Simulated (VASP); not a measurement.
# CdTe in VASP: how settings move the PBE single point

Aim: see what changed inputs do to the PBE single point of CdTe (zincblende), under +5.8 % equal strain in all directions.

Program: VASP 6.6.1. PAW datasets, plane waves. Computed at 0 K without zero-point motion; spin polarisation is off (in the reference).

**What is known from experiment.**

**Q: What is the structure, and how large is the cell?**

A: The phase is cubic zinc blende, space group $F\bar{4}3m$, and the compiled cell edge at room temperature is $a = 6.4805 \pm 0.0004$ Å [1]. A static, zero-kelvin cell should be smaller by several thousandths of an ångström, because thermal expansion and zero-point motion both enlarge the measured one; that is well beyond the quoted uncertainty. In a nanocrystalline quantum-dot film on ZMO/CdS, annealed at low temperature, electron microscopy gives a (111) spacing of about $0.369$ nm [13]. This is a little over 1% below the spacing implied by the bulk cell, and is a doubtful guide to the ideal crystal.

**Q: What are the band gap and the nearby optical energies?**

A: The compiled gap is $1.606$ eV at 2 K [3], and the free-exciton binding energy is $10$ meV [6]. An exciton line therefore lies below the gap by that amount. Spin-orbit splitting raises the valence-band top, so a calculation without it should give a gap larger by about $0.3$ eV, other things being equal. Zero-point motion lowers the measured gap further. The $E_1$ transition is put at $3.44$ eV at 77 K and $3.28$ eV at room temperature [5], a fall of $0.16$ eV on warming.

**Q: What are the zone-centre phonons and the dielectric constants?**

A: Compiled room-temperature Raman values are $140$ cm$^{-1}$ for the TO mode and $169$ cm$^{-1}$ for the LO mode [2]. A second compilation has $140$ and $170$ cm$^{-1}$ [5], and infrared reflectivity also gives $140$ cm$^{-1}$ for TO [10]. The static relative permittivity is $10.2$ [4] and the high-frequency constant $7.2$ [7], both at room temperature. With the TO and LO frequencies above, they satisfy the Lyddane–Sachs–Teller relation to within a few per cent. Like the other figures from reference works, these suit a general comparison better than a fine test.

**Q: How stiff is the crystal, and how do its bands respond to shear?**

A: The compiled elastic constants are $C_{11} = 53.3$, $C_{12} = 36.5$ and $C_{44} = 20.4$ GPa [9]. The first two imply a bulk modulus of about $42$ GPa, as also tabulated [8]. For the valence-band shear deformation potential $b$, one paper quotes two earlier experimental results, $-1.05 \pm 0.01$ eV and $1.24$ eV, the second printed without a minus sign [12]. Their magnitudes differ by roughly $0.2$ eV. The same paper describes its own result as close to the first [12].

**Q: What happens under pressure?**

A: In a Bridgman-grown n-type single crystal compressed at room temperature, resistivity, carrier density and mobility change abruptly at about $4$ GPa [11]. The authors assign this to the transition to the rock-salt phase and find it in agreement with X-ray diffraction [11]. An onset seen on compression can lie above the equilibrium pressure that calculated enthalpies give.

Sources

[1] a printed reference work, on crystal structures and unit cells of minerals
[2] a printed reference work, on zone-centre phonons in semiconductors and insulators
[3] a printed reference work, on properties of compound semiconductors and elemental semiconductors
[4] a printed reference work, on semiconductor lattice properties for microwave transistors
[5] a printed reference work, on Raman scattering in narrow gap semiconductors
[6] a printed reference work, on luminescence-related properties of II-VI compound semiconductors
[7] a printed reference work, on mercury cadmium telluride alloy properties for infrared detectors
[8] a printed reference work, on semiconductor families for infrared photodetectors
[9] a printed reference work, on elastic constants of cubic semiconductor crystals
[10] a printed reference work, on infrared lattice optical properties of polar semiconductors
[11] "Hall-effect and resistivity measurements in CdTe and ZnTe at high pressure: Electronic structure of impurities in the zincblende phase and the semi-metallic or metallic character of the high-pressure phases" (2010, arXiv:1009.4304)
[12] "Angle-resolved optically detected magnetic resonance as a tool for strain determination in nanostructures" (2021, arXiv:2106.06451)
[13] "Study on the Aqueous CdTe Quantum Dots Solar Device Deposited by Blade Coating on Magnesium Zinc Oxide Window Layer" (2022, doi:10.3390/nano12091523)

The runs below aren't set against these values.

### 1 Starting point

The cell comes from an earlier relaxation with r2SCAN in another program. Some of the altered inputs switch spin polarisation on.

Space group F-43m (No. 216), cubic; conventional cell a = 6.940 Å, 41.79 Å³ an atom. Cd has 4 Te at 3.01 Å; Te has 4 Cd at 3.01 Å.

The structure in full:

```xyz
2
Lattice="0.0000 3.4702 3.4702 3.4702 0.0000 3.4702 3.4702 3.4702 0.0000" Properties=species:S:1:pos:R:3 pbc="T T T"
Cd    0.0000    0.0000    0.0000
Te    1.7351    1.7351    1.7351
```

### 2 Baseline

INCAR reads:

```
ENCUT = 520.000000
SIGMA = 0.020000
EDIFF = 1.00e-07
GGA = PE
PREC = Accurate
IBRION = -1
ISIF = 2
ISMEAR = -1
NBANDS = 16
NELM = 120
NSW = 0
LASPH = .TRUE.
LCHARG = .FALSE.
LWAVE = .FALSE.
LREAL = .FALSE.
```

KPOINTS reads:

```
KPOINTS created by Atomic Simulation Environment
0
Gamma
6 6 6
0 0 0
```

POSCAR reads:

```
Cd Te
 1.0000000000000000
     0.0000000000000000    3.4701925124000002    3.4701925124000002
     3.4701925124000002    0.0000000000000000    3.4701925124000002
     3.4701925124000002    3.4701925124000002    0.0000000000000000
 Cd  Te
   1   1
Cartesian
  0.0000000000000000  0.0000000000000000  0.0000000000000000
  1.7350962562000001  1.7350962562000001  1.7350962562000001
```

A file KPOINTS_OPT adds named points for the levels; it doesn't enter the self-consistent loop.

Potentials: the recommended PBE PAW datasets, 18 valence electrons.

Launch:

```bash
mpirun -np 1 vasp_std
```

The closing lines of the self-consistent loop in OSZICAR:

```text
DAV:  13    -0.467155801699E+01   -0.50656E-06   -0.10362E-06   624   0.510E-03    0.624E-03
DAV:  14    -0.467155822439E+01   -0.20740E-06   -0.29378E-07   624   0.282E-03    0.375E-03
DAV:  15    -0.467155830511E+01   -0.80719E-07   -0.15733E-08   528   0.760E-04
   1 F= -.46715583E+01 E0= -.46715401E+01  d E =-.363545E-04
```

Wall time 10 s (1 MPI rank of Intel Xeon 6975P-C, shared host); peak memory 0.21 GiB.

It gives: energy (σ→0) -4.6715 eV, pressure -3.50 GPa, gap on the mesh 0.18 eV.

### 3 Altered input 1

INCAR reads:

```
ENCUT = 520.000000
GGA = PE
PREC = Accurate
IBRION = -1
ISIF = 2
NBANDS = 16
NELM = 120
NSW = 0
LASPH = .TRUE.
LCHARG = .FALSE.
LWAVE = .FALSE.
LREAL = .FALSE.
ISMEAR = 2
SIGMA = 0.3
EDIFF = 1e-06
```

KPOINTS is that of step 2.

POSCAR is that of step 2.

Launch:

```bash
mpirun -np 1 vasp_std
```

Standard output, without the iteration lines:

```text
POSCAR found type information on POSCAR CdTe
 POSCAR found :  2 types and       2 ions
 LDA part: xc-table for (Slater+PW92), standard interpolation
 POSCAR, INCAR and KPOINTS ok, starting setup
 FFT: planning ... GRIDC
 FFT: planning ... GRID_SOFT
 FFT: planning ... GRID
 WAVECAR not read
 entering main loop
```

OSZICAR:

```text
N       E                     dE             d eps       ncg     rms          rms(c)
DAV:   1     0.993555140769E+02    0.99356E+02   -0.79379E+03   512   0.943E+02
DAV:   2    -0.111053837950E+01   -0.10047E+03   -0.96082E+02   592   0.229E+02
DAV:   3    -0.489479073890E+01   -0.37843E+01   -0.37783E+01   624   0.466E+01
DAV:   4    -0.493362918358E+01   -0.38838E-01   -0.38837E-01   768   0.404E+00
DAV:   5    -0.493373468703E+01   -0.10550E-03   -0.10550E-03   640   0.201E-01    0.377E+00
DAV:   6    -0.468353535320E+01    0.25020E+00   -0.41108E-01   592   0.636E+00    0.332E+00
DAV:   7    -0.466901746357E+01    0.14518E-01   -0.90869E-02   592   0.185E+00    0.139E+00
DAV:   8    -0.467003218521E+01   -0.10147E-02   -0.83511E-03   600   0.978E-01    0.358E-01
DAV:   9    -0.467045378960E+01   -0.42160E-03   -0.11932E-03   632   0.299E-01    0.724E-02
DAV:  10    -0.467049713826E+01   -0.43349E-04   -0.98492E-05   624   0.993E-02    0.507E-02
DAV:  11    -0.467054640738E+01   -0.49269E-04   -0.62850E-05   600   0.425E-02    0.208E-02
DAV:  12    -0.467054725700E+01   -0.84962E-06   -0.35513E-06   688   0.145E-02
   1 F= -.46705473E+01 E0= -.46710219E+01  d E =0.189854E-02
```

OUTCAR, selected sections:

```text
k-points           NKPTS =     16   k-points in BZ     NKDIM =     16   number of bands    NBANDS=     16

   NELECT =      18.0000    total number of electrons

   dimension x,y,z NGX =    36 NGY =   36 NGZ =   36
   dimension x,y,z NGXF=    72 NGYF=   72 NGZF=   72

  energy-cutoff  :      520.00
  volume of cell :       83.58
      direct lattice vectors                 reciprocal lattice vectors
     0.000000000  3.470192512  3.470192512    -0.144084225  0.144084225  0.144084225
     3.470192512  0.000000000  3.470192512     0.144084225 -0.144084225  0.144084225
     3.470192512  3.470192512  0.000000000     0.144084225  0.144084225 -0.144084225

 k-points in reciprocal lattice and weights: KPOINTS created by Atomic Simulation Env
   0.00000000  0.00000000  0.00000000       0.005
   0.16666667  0.00000000  0.00000000       0.037
   0.33333333  0.00000000  0.00000000       0.037
   0.50000000  0.00000000  0.00000000       0.019
   0.16666667  0.16666667  0.00000000       0.028
   0.33333333  0.16666667  0.00000000       0.111
   0.50000000  0.16666667  0.00000000       0.111
  -0.33333333  0.16666667  0.00000000       0.111
[... 8 more k-points ...]

 E-fermi :   0.7659

 k-point     1 :       0.0000    0.0000    0.0000
  band No.  band energies     occupation
      1      -9.4971      2.00000
      2      -7.0765      2.00000
      3      -7.0765      2.00000
      4      -7.0765      2.00000
      5      -6.9388      2.00000
      6      -6.9388      2.00000
      7       0.7116      1.37369
      8       0.7116      1.37369
      9       0.7116      1.37369
     10       0.8954      0.20686
     11       5.3817      0.00000
     12       5.3817      0.00000
     13       5.3817      0.00000
     14       7.8500      0.00000
     15       9.6952      0.00000
     16       9.6952      0.00000

 k-point     2 :       0.1667    0.0000    0.0000
  band No.  band energies     occupation
      1      -9.4383      2.00000
      2      -7.0668      2.00000
      3      -7.0668      2.00000
      4      -7.0157      2.00000
      5      -6.9391      2.00000
      6      -6.9391      2.00000
      7      -0.8023      2.00000
      8       0.5641      2.02647
      9       0.5641      2.02647
     10       2.0648      0.00000
     11       5.3287      0.00000
     12       5.6379      0.00000
     13       5.6379      0.00000
     14       8.8110      0.00000
     15       9.0305      0.00000
     16       9.0305      0.00000

 k-point     3 :       0.3333    0.0000    0.0000
  band No.  band energies     occupation
      1      -9.3219      2.00000
      2      -7.0499      2.00000
      3      -7.0499      2.00000
      4      -6.9368      2.00000
      5      -6.9368      2.00000
      6      -6.8463      2.00000
      7      -2.1448      2.00000
      8       0.3071      2.01772
      9       0.3071      2.01772
     10       2.3455      0.00000
     11       5.9046      0.00000
     12       5.9046      0.00000
     13       6.3825      0.00000
     14       8.7185      0.00000
     15       9.3166      0.00000
     16       9.3166      0.00000

[... the tables of k-points 4 to 16 left out ...]

  Total       -1.8202968     -1.8202968     -1.8202968      0.0000000      0.0000000     -0.0000000
  in kB      -34.8949108    -34.8949108    -34.8949108      0.0000000      0.0000000     -0.0000000
  external PRESSURE =     -34.8949108 kB  Pullay stress =       0.0000000 kB

 POSITION                                       TOTAL-FORCE (eV/Angst)
 -----------------------------------------------------------------------------------
      0.00000      0.00000      0.00000         0.000000     -0.000000      0.000000
      1.73510      1.73510      1.73510        -0.000000      0.000000     -0.000000
 -----------------------------------------------------------------------------------
    total drift:                               -0.000001     -0.000001     -0.000001

  FREE ENERGIE OF THE ION-ELECTRON SYSTEM (eV)
  ---------------------------------------------------
  free  energy   TOTEN  =        -4.6705472570 eV

  energy  without entropy=       -4.6724457947  energy(sigma->0) =       -4.67102189
```

Run time: 8.1 s. Hardware: 1 MPI rank of Intel Xeon 6975P-C, shared host; peak memory 0.21 GiB.

Changed: ISMEAR = 2, SIGMA = 0.3, EDIFF = 1e-06. VASP runs to the end. Against the reference the energy moves by +0.3 meV/atom. Methfessel–Paxton smearing doesn't suit an insulator: it can give occupations over two and under zero at the band edges, with a Fermi level inside a band.

### 4 Altered input 2

INCAR reads:

```
ENCUT = 520.000000
EDIFF = 1.00e-07
GGA = PE
PREC = Accurate
IBRION = -1
ISIF = 2
NBANDS = 16
NSW = 0
LASPH = .TRUE.
LCHARG = .FALSE.
LWAVE = .FALSE.
LREAL = .FALSE.
ISMEAR = 1
SIGMA = 0.1
NELM = 51
```

KPOINTS is that of step 2.

POSCAR is that of step 2.

Launch:

```bash
mpirun -np 1 vasp_std
```

Standard output, without the iteration lines:

```text
POSCAR found type information on POSCAR CdTe
 POSCAR found :  2 types and       2 ions
 LDA part: xc-table for (Slater+PW92), standard interpolation
 POSCAR, INCAR and KPOINTS ok, starting setup
 FFT: planning ... GRIDC
 FFT: planning ... GRID_SOFT
 FFT: planning ... GRID
 WAVECAR not read
 entering main loop
```

OSZICAR:

```text
N       E                     dE             d eps       ncg     rms          rms(c)
DAV:   1     0.993552742922E+02    0.99355E+02   -0.79379E+03   512   0.943E+02
DAV:   2    -0.111076846985E+01   -0.10047E+03   -0.96022E+02   592   0.229E+02
DAV:   3    -0.489573551100E+01   -0.37850E+01   -0.37798E+01   624   0.466E+01
DAV:   4    -0.493456930294E+01   -0.38834E-01   -0.38832E-01   768   0.404E+00
DAV:   5    -0.493467486109E+01   -0.10556E-03   -0.10556E-03   640   0.201E-01    0.377E+00
DAV:   6    -0.468447467925E+01    0.25020E+00   -0.41072E-01   592   0.636E+00    0.333E+00
DAV:   7    -0.466989878927E+01    0.14576E-01   -0.90702E-02   592   0.185E+00    0.139E+00
DAV:   8    -0.467090840219E+01   -0.10096E-02   -0.82590E-03   600   0.966E-01    0.361E-01
DAV:   9    -0.467133209117E+01   -0.42369E-03   -0.11116E-03   632   0.284E-01    0.719E-02
DAV:  10    -0.467138644328E+01   -0.54352E-04   -0.93141E-05   624   0.927E-02    0.506E-02
DAV:  11    -0.467143641581E+01   -0.49973E-04   -0.64760E-05   608   0.429E-02    0.220E-02
DAV:  12    -0.467143698200E+01   -0.56619E-06   -0.32227E-06   680   0.139E-02    0.124E-02
DAV:  13    -0.467143749752E+01   -0.51553E-06   -0.10257E-06   624   0.512E-03    0.618E-03
DAV:  14    -0.467143769977E+01   -0.20225E-06   -0.28917E-07   624   0.283E-03    0.367E-03
DAV:  15    -0.467143778425E+01   -0.84478E-07   -0.14057E-08   528   0.710E-04
   1 F= -.46714378E+01 E0= -.46715117E+01  d E =0.221875E-03
```

OUTCAR, selected sections:

```text
k-points           NKPTS =     16   k-points in BZ     NKDIM =     16   number of bands    NBANDS=     16

   NELECT =      18.0000    total number of electrons

   dimension x,y,z NGX =    36 NGY =   36 NGZ =   36
   dimension x,y,z NGXF=    72 NGYF=   72 NGZF=   72

  energy-cutoff  :      520.00
  volume of cell :       83.58
      direct lattice vectors                 reciprocal lattice vectors
     0.000000000  3.470192512  3.470192512    -0.144084225  0.144084225  0.144084225
     3.470192512  0.000000000  3.470192512     0.144084225 -0.144084225  0.144084225
     3.470192512  3.470192512  0.000000000     0.144084225  0.144084225 -0.144084225

 k-points in reciprocal lattice and weights: KPOINTS created by Atomic Simulation Env
   0.00000000  0.00000000  0.00000000       0.005
   0.16666667  0.00000000  0.00000000       0.037
   0.33333333  0.00000000  0.00000000       0.037
   0.50000000  0.00000000  0.00000000       0.019
   0.16666667  0.16666667  0.00000000       0.028
   0.33333333  0.16666667  0.00000000       0.111
   0.50000000  0.16666667  0.00000000       0.111
  -0.33333333  0.16666667  0.00000000       0.111
[... 8 more k-points ...]

 E-fermi :   0.7942

 k-point     1 :       0.0000    0.0000    0.0000
  band No.  band energies     occupation
      1      -9.4957      2.00000
      2      -7.0770      2.00000
      3      -7.0770      2.00000
      4      -7.0770      2.00000
      5      -6.9393      2.00000
      6      -6.9393      2.00000
      7       0.7127      1.98758
      8       0.7127      1.98758
      9       0.7127      1.98758
     10       0.8959     -0.05351
     11       5.3817      0.00000
     12       5.3817      0.00000
     13       5.3817      0.00000
     14       7.8514      0.00000
     15       9.6955      0.00000
     16       9.6955      0.00000

 k-point     2 :       0.1667    0.0000    0.0000
  band No.  band energies     occupation
      1      -9.4368      2.00000
      2      -7.0673      2.00000
      3      -7.0673      2.00000
      4      -7.0162      2.00000
      5      -6.9396      2.00000
      6      -6.9396      2.00000
      7      -0.8016      2.00000
      8       0.5652      2.00561
      9       0.5652      2.00561
     10       2.0654     -0.00000
     11       5.3293      0.00000
     12       5.6380      0.00000
     13       5.6380      0.00000
     14       8.8121      0.00000
     15       9.0310      0.00000
     16       9.0310      0.00000

 k-point     3 :       0.3333    0.0000    0.0000
  band No.  band energies     occupation
      1      -9.3205      2.00000
      2      -7.0504      2.00000
      3      -7.0504      2.00000
      4      -6.9373      2.00000
      5      -6.9373      2.00000
      6      -6.8467      2.00000
      7      -2.1442      2.00000
      8       0.3081      2.00000
      9       0.3081      2.00000
     10       2.3459     -0.00000
     11       5.9047      0.00000
     12       5.9047      0.00000
     13       6.3840      0.00000
     14       8.7202      0.00000
     15       9.3171      0.00000
     16       9.3171      0.00000

[... the tables of k-points 4 to 16 left out ...]

  Total       -1.8245012     -1.8245012     -1.8245012     -0.0000000     -0.0000000     -0.0000000
  in kB      -34.9755087    -34.9755087    -34.9755087     -0.0000000     -0.0000000     -0.0000000
  external PRESSURE =     -34.9755087 kB  Pullay stress =       0.0000000 kB

 POSITION                                       TOTAL-FORCE (eV/Angst)
 -----------------------------------------------------------------------------------
      0.00000      0.00000      0.00000        -0.000000     -0.000000     -0.000000
      1.73510      1.73510      1.73510         0.000000      0.000000      0.000000
 -----------------------------------------------------------------------------------
    total drift:                               -0.000001     -0.000001     -0.000001

  FREE ENERGIE OF THE ION-ELECTRON SYSTEM (eV)
  ---------------------------------------------------
  free  energy   TOTEN  =        -4.6714377842 eV

  energy  without entropy=       -4.6716596593  energy(sigma->0) =       -4.67151174
```

Wall time 9.6 s (1 MPI rank of Intel Xeon 6975P-C, shared host); peak memory 0.21 GiB.

Changed: ISMEAR = 1, SIGMA = 0.1, NELM = 51. VASP runs to the end. Against the reference the energy moves by less than 0.1 meV/atom. Methfessel–Paxton smearing doesn't suit an insulator: it can give occupations over two and under zero at the band edges, with a Fermi level inside a band.

(Part 1 of 2 ends here.)
